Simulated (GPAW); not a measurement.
# MnAu (Pm-3m) in GPAW: convergence with plane-wave cutoff (eV)

Aim: find how far plane-wave cutoff (eV) must go before the results for MnAu settle, at r2SCAN. This setting moves, with any that are tied to it; all else stays.

Program: GPAW 26.7.0. These are calculated values, not measurements. Logs are shortened: lines on timing, memory, paths and dates and some standing lists are left out, and cuts for length are marked. The log counts tension as positive stress, the text compression.

## 1. The crystal as given

It takes space group Pm-3m (No. 221, cubic). Conventional cell: a = 3.208 Å, b = 3.208 Å, c = 3.208 Å, α = 90.00°, β = 90.00°, γ = 90.00°. Au (site symmetry m-3m) is surrounded by 8 Mn at 2.78 Å. Mn (site symmetry m-3m) has 8 Au at 2.78 Å as nearest neighbours.

The cell comes from a database or a generator and needn't be the stable form of this composition.

## 2. With plane-wave cutoff (eV) 200

run.py reads:

```python
from ase.dft.bandgap import bandgap
from ase.io import read, write
from ase.units import GPa
from gpaw import GPAW, PW

atoms = read('POSCAR')
atoms.set_initial_magnetic_moments([0.0, 4.0])

calc = GPAW(mode=PW(200),
            xc='MGGA_X_R2SCAN+MGGA_C_R2SCAN',
            kpts={'size': (6, 6, 6), 'gamma': True},
            occupations={'name': 'fermi-dirac', 'width': 0.05},
            nbands=26,
            convergence={'density': 1e-05, 'energy': 1e-05},
            maxiter=100,
            txt='gpaw.txt')
atoms.calc = calc
energy = atoms.get_potential_energy()
forces = atoms.get_forces()
stress = atoms.get_stress()
calc.write('gs.gpw')
write('result.traj', atoms)
print(f'Energy: {energy:.6f} eV')
print('Forces (eV/A):')
print(forces.round(4))
print('Stress (GPa):', (stress / GPa).round(3))
print('Moments:', calc.get_magnetic_moments().round(3))
print('Fermi level:', round(calc.get_fermi_level(), 4), 'eV')
print(f'Gap: {bandgap(calc)[0]:.4f} eV, direct: {bandgap(calc, direct=True)[0]:.4f} eV')
```

POSCAR reads:

```
MnAu
1.0
    3.2077580700      0.0000000000      0.0000000000
    0.0000000000      3.2077580700      0.0000000000
    0.0000000000      0.0000000000      3.2077580700
Au Mn
1 1
Direct
    0.0000000000      0.0000000000      0.0000000000
    0.5000000000      0.5000000000      0.5000000000
```

Potentials or basis: GPAW PAW data sets (gpaw-data 1.2.1), pw.

Launch:

```sh
$ OMP_NUM_THREADS=1 python run.py
```

gpaw.txt:

```text
__  _  _
 | _ |_)|_||  |
 |__||  | ||/\| - 26.7.0

Input parameters:
  mode=PW(ecut=200.0),
  convergence={'density': 1e-05, 'energy': 1e-05},
  kpts=MonkhorstPack(size=(6, 6, 6), gamma=True),
  maxiter=100,
  nbands=26,
  occupations=Occupations(name='fermi-dirac', width=0.05),
  xc=XC(name='MGGA_X_R2SCAN+MGGA_C_R2SCAN')

Diagonalizing LCAO Hamiltonian
Converting LCAO to pw mode
   .-------.
  /|       |
 * |       |
 | |  Mn   |
 | .-------.
 |/       /
 Au------*

Atoms  # Å, Bohr magnetons
|   | symbol |        x |        y |        z |    initial magnetic moments |
|---|--------|----------|----------|----------|-----------------------------|
| 0 |     Au | 0.000000 | 0.000000 | 0.000000 | ( 0.0000,  0.0000,  0.0000) |
| 1 |     Mn | 1.603879 | 1.603879 | 1.603879 | ( 0.0000,  0.0000,  4.0000) |

Unit cell  # Å
| periodic |        x |        y |        z |  lengths |    angles |
|----------|----------|----------|----------|----------|-----------|
|      yes | 3.207758 | 0.000000 | 0.000000 | 3.207758 | 90.000000 |
|      yes | 0.000000 | 3.207758 | 0.000000 | 3.207758 | 90.000000 |
|      yes | 0.000000 | 0.000000 | 3.207758 | 3.207758 | 90.000000 |

Number of symmetries: 48
Symmetry operations  # r_c * U_cc + t_c -> r_c
|    | kind |            matrix            |
|----|------|------------------------------|
|  0 |  E   |  1, 0, 0,  0, 1, 0,  0, 0, 1 |
|  1 |  σ   |  1, 0, 0,  0, 1, 0,  0, 0,-1 |
|  2 |  σ   |  1, 0, 0,  0, 0, 1,  0, 1, 0 |
|  3 |  C4  |  1, 0, 0,  0, 0, 1,  0,-1, 0 |
|  4 |  C4  |  1, 0, 0,  0, 0,-1,  0, 1, 0 |
|  5 |  σ   |  1, 0, 0,  0, 0,-1,  0,-1, 0 |
|  6 |  σ   |  1, 0, 0,  0,-1, 0,  0, 0, 1 |
|  7 |  C2  |  1, 0, 0,  0,-1, 0,  0, 0,-1 |
|  8 |  σ   |  0, 1, 0,  1, 0, 0,  0, 0, 1 |
|  9 |  C2  |  0, 1, 0,  1, 0, 0,  0, 0,-1 |
| 10 |  C3  |  0, 1, 0,  0, 0, 1,  1, 0, 0 |
[... 179 lines left out ...]
|iter:   7| |  -33.402460 | -4.12 | -2.18 |  +4.3868|
|iter:   8| |  -33.402469 | -5.59 | -2.78 |  +4.3986|
|iter:   9| |  -33.402453c| -6.23 | -3.18 |  +4.4028|
|iter:  10| |  -33.402447c| -7.09 | -3.73 |  +4.4026|
|iter:  11| |  -33.402445c| -7.86c| -4.16 |  +4.4019|
|iter:  12| |  -33.402445c| -8.00c| -4.66 |  +4.4018|
|iter:  13| |  -33.402444c| -7.97c| -5.04c|  +4.4017|

Converged in 13 steps
Energy contributions relative to reference atoms: (reference = -548112.359182)

Energy contributions:
  Kinetic:          26.683217
  Coulomb:         -24.495420
  Zero:              0.971154
  External:          0.000000
  Xc:              -36.555900
  Entropy:          -0.010991
  Spinorbit:         0.000000
  ----------------------------
  Free energy:     -33.407940
  Extrapolated:    -33.402444

dipole moment: (-11.109811, -11.109811, -11.109811)  # |e|*Ang

Total magnetic moment: (0.000000, 0.000000, 4.401702)

Local magnetic moments
|        x |        y |        z |
|----------|----------|----------|
| 0.000000 | 0.000000 | 0.080011 |  # Au   0
| 0.000000 | 0.000000 | 4.110064 |  # Mn   1

Fermi level: 9.133
Eigenvalues  # (at kpt = [0.000, 0.000, 0.000])
| band index |      eig [eV] | occ [0-1] |      eig [eV] | occ [0-1] |
|------------|---------------|-----------|---------------|-----------|
|          0 |       -76.371 |     1.000 |       -70.516 |     1.000 |
|        ... |               |           |               |           |
|          5 |         2.168 |     1.000 |         2.614 |     1.000 |
|          6 |         2.168 |     1.000 |         2.614 |     1.000 |
|          7 |         4.155 |     1.000 |         4.720 |     1.000 |
|          8 |         4.155 |     1.000 |         4.720 |     1.000 |
|          9 |         4.155 |     1.000 |         4.720 |     1.000 |
|         10 |         5.880 |     1.000 |        10.505 |     0.000 |
|         11 |         5.880 |     1.000 |        10.505 |     0.000 |
|         12 |         6.853 |     1.000 |        11.685 |     0.000 |
|         13 |         6.853 |     1.000 |        11.685 |     0.000 |
|         14 |         6.853 |     1.000 |        11.685 |     0.000 |
|         15 |        15.320 |     0.000 |        15.816 |     0.000 |
|         16 |        15.320 |     0.000 |        15.816 |     0.000 |
|         17 |        15.320 |     0.000 |        15.816 |     0.000 |
|         18 |        20.792 |     0.000 |        22.771 |     0.000 |
|         19 |        22.497 |     0.000 |        24.097 |     0.000 |
|        ... |               |           |               |           |
|         25 |        33.787 |     0.000 |        34.897 |     0.000 |

No gap
No difference between direct/indirect transitions

Forces  # eV/Ang
|        x |        y |        z |
|----------|----------|----------|
|  0.00000 | -0.00000 |  0.00000 |  # Au   0
| -0.00000 | -0.00000 | -0.00000 |  # Mn   1

Stress tensor  # eV/Ang^3
|        x |        y |        z |
|----------|----------|----------|
| 0.080227 | 0.000000 | 0.000000 |
| 0.000000 | 0.080227 | 0.000000 |
| 0.000000 | 0.000000 | 0.080227 |

# Writing to gs.gpw (mode='')
```

stdout:

```text
Energy: -33.402444 eV
Forces (eV/A):
[[ 0. -0.  0.]
 [-0. -0. -0.]]
Stress (GPa): [12.854 12.854 12.854  0.     0.     0.   ]
Moments: [0.08 4.11]
Fermi level: 9.1333 eV
Gap: 0.0000 eV, direct: 0.0000 eV
```

Wall time 26 s (1 thread of Arm Neoverse V1, shared host); peak memory 0.3 GiB.

Results:

```yaml
Free_energy: -33.4079 eV
Pressure: -12.9 GPa
Band_gap_on_the_k_mesh: none (metal or under the smearing width)
Net_moment: 4.40 μB per cell
Site_moments: Au +0.08; Mn +4.11 μB
```

## 3. With plane-wave cutoff (eV) 250

Changes to run.py since step 2:

```diff
@@ -8,3 +8,3 @@
 
-calc = GPAW(mode=PW(200),
+calc = GPAW(mode=PW(250),
             xc='MGGA_X_R2SCAN+MGGA_C_R2SCAN',
```

POSCAR is that of step 2.

Potentials or basis: GPAW PAW data sets (gpaw-data 1.2.1), pw.

Launch:

```sh
$ OMP_NUM_THREADS=1 python run.py
```

Run time: 28 s. Hardware: 1 thread of Arm Neoverse V1, shared host; peak memory 0.31 GiB.

What came out:

| Property | Result |
| --- | --- |
| Free energy | -34.1222 eV |
| Pressure | -3.7 GPa |
| Band gap on the k mesh | none (metal or under the smearing width) |
| Net moment | 4.39 μB per cell |
| Site moments | Au +0.08; Mn +4.09 μB |

## 4. With plane-wave cutoff (eV) 300

Changes to run.py since step 3:

```diff
@@ -8,3 +8,3 @@
 
-calc = GPAW(mode=PW(250),
+calc = GPAW(mode=PW(300),
             xc='MGGA_X_R2SCAN+MGGA_C_R2SCAN',
```

POSCAR is that of step 3.

Launch:

```sh
$ OMP_NUM_THREADS=1 python run.py
```

It took 34 s on 1 thread of Arm Neoverse V1, shared host; peak memory 0.31 GiB.

Results:

* Free energy: -34.4150 eV
* Pressure: 0.0 GPa
* Band gap on the k mesh: none (metal or under the smearing width)
* Net moment: 4.39 μB per cell
* Site moments: Au +0.08; Mn +4.09 μB

## 5. With plane-wave cutoff (eV) 350

Changes to run.py since step 4:

```diff
@@ -8,3 +8,3 @@
 
-calc = GPAW(mode=PW(300),
+calc = GPAW(mode=PW(350),
             xc='MGGA_X_R2SCAN+MGGA_C_R2SCAN',
```

POSCAR is that of step 4.

Launch:

```sh
$ OMP_NUM_THREADS=1 python run.py
```

It took 35 s on 1 thread of Arm Neoverse V1, shared host; peak memory 0.31 GiB.

Results:

```yaml
Free_energy: -34.4982 eV
Pressure: 2.2 GPa
Band_gap_on_the_k_mesh: none (metal or under the smearing width)
Net_moment: 4.39 μB per cell
Site_moments: Au +0.08; Mn +4.10 μB
```

## 6. With plane-wave cutoff (eV) 400

Changes to run.py since step 5:

```diff
@@ -8,3 +8,3 @@
 
-calc = GPAW(mode=PW(350),
+calc = GPAW(mode=PW(400),
             xc='MGGA_X_R2SCAN+MGGA_C_R2SCAN',
```

POSCAR is that of step 5.

Potentials or basis: GPAW PAW data sets (gpaw-data 1.2.1), pw.

Launch:

```sh
$ OMP_NUM_THREADS=1 python run.py
```

Run time: 40 s. Hardware: 1 thread of Arm Neoverse V1, shared host; peak memory 0.32 GiB.

What came out:

| Property | Result |
| --- | --- |
| Free energy | -34.5240 eV |
| Pressure | 2.4 GPa |
| Band gap on the k mesh | none (metal or under the smearing width) |
| Net moment | 4.39 μB per cell |
| Site moments | Au +0.08; Mn +4.10 μB |

## 7. With plane-wave cutoff (eV) 500

Changes to run.py since step 6:

```diff
@@ -8,3 +8,3 @@
 
-calc = GPAW(mode=PW(400),
+calc = GPAW(mode=PW(500),
             xc='MGGA_X_R2SCAN+MGGA_C_R2SCAN',
```

POSCAR is that of step 6.

Launch:

```sh
$ OMP_NUM_THREADS=1 python run.py
```

Run time: 79 s. Hardware: 1 thread of Arm Neoverse V1, shared host; peak memory 0.33 GiB.

The run converged. Its results:

```
Free energy            : -34.5686 eV
Pressure               : 2.7 GPa
Band gap on the k mesh : none (metal or under the smearing width)
Net moment             : 4.39 μB per cell
Site moments           : Au +0.08; Mn +4.10 μB
```

## 8. With plane-wave cutoff (eV) 600

Changes to run.py since step 7:

```diff
@@ -8,3 +8,3 @@
 
-calc = GPAW(mode=PW(500),
+calc = GPAW(mode=PW(600),
             xc='MGGA_X_R2SCAN+MGGA_C_R2SCAN',
```

POSCAR is that of step 7.

Launch:

```sh
$ OMP_NUM_THREADS=1 python run.py
```

Run time: 69 s. Hardware: 1 thread of Arm Neoverse V1, shared host; peak memory 0.35 GiB.

It converged, with:

| Property | Result |
| --- | --- |
| Free energy | -34.5768 eV |
| Pressure | 3.1 GPa |
| Band gap on the k mesh | none (metal or under the smearing width) |
| Net moment | 4.39 μB per cell |
| Site moments | Au +0.08; Mn +4.10 μB |

## 9. With plane-wave cutoff (eV) 800

Changes to run.py since step 8:

```diff
@@ -8,3 +8,3 @@
 
-calc = GPAW(mode=PW(600),
+calc = GPAW(mode=PW(800),
             xc='MGGA_X_R2SCAN+MGGA_C_R2SCAN',
```

POSCAR is that of step 8.

Potentials or basis: GPAW PAW data sets (gpaw-data 1.2.1), pw.

Launch:

```sh
$ OMP_NUM_THREADS=1 python run.py
```

Run time: 2.2 min. Hardware: 1 thread of Arm Neoverse V1, shared host; peak memory 0.36 GiB.

Results (log left out):

```
Free energy            : -34.5943 eV
Pressure               : 2.8 GPa
Band gap on the k mesh : none (metal or under the smearing width)
Net moment             : 4.39 μB per cell
Site moments           : Au +0.08; Mn +4.10 μB
```

## 10. With plane-wave cutoff (eV) 1000

Changes to run.py since step 9:

```diff
@@ -8,3 +8,3 @@
 
-calc = GPAW(mode=PW(800),
+calc = GPAW(mode=PW(1000),
             xc='MGGA_X_R2SCAN+MGGA_C_R2SCAN',
```

POSCAR is that of step 9.

Launch:

```sh
$ OMP_NUM_THREADS=1 python run.py
```

Run time: 2.7 min. Hardware: 1 thread of Arm Neoverse V1, shared host; peak memory 0.39 GiB.

Results (log left out):

- Free energy: -34.6027 eV
- Pressure: 3.1 GPa
- Band gap on the k mesh: none (metal or under the smearing width)
- Net moment: 4.39 μB per cell
- Site moments: Au +0.08; Mn +4.10 μB

## 11. The series at a glance

```
plane-wave cutoff (eV)  energy less the tightest run, at zero smearing (meV/atom)  pressure (GPa)  largest site moment (μB)  SCF cycles  CPU time (s)  peak memory (GiB)
                   200                                                     597.42          -12.85                      4.11          13            26                0.3
                   250                                                     240.32           -3.70                      4.09          13            27               0.31
                   300                                                      93.88            0.03                      4.09          13            34               0.31
                   350                                                      52.27            2.20                      4.10          13            35               0.31
                   400                                                      39.36            2.41                      4.10          13            40               0.32
                   500                                                      17.05            2.67                      4.10          13            79               0.33
                   600                                                      12.98            3.06                      4.10          13            69               0.35
                   800                                                       4.18            2.84                      4.10          13           130               0.36
                  1000                                                       0.00            3.06                      4.10          13           160               0.39
```

Against the tightest run, the largest site moment stays within 0.02 μB from 200 on. Not settled before the last step: the energy (to 1 meV/atom), the pressure (to 0.1 GPa). The tightest run that finished is the yardstick and may itself not be fully converged.

Caveats: with these Cu and Au data sets, volumes or pressures lay over 1.5 % or 2 GPa off other programs in two to four cells of ten; the PAW data sets were made with another functional, which shifts forces and pressure a little.
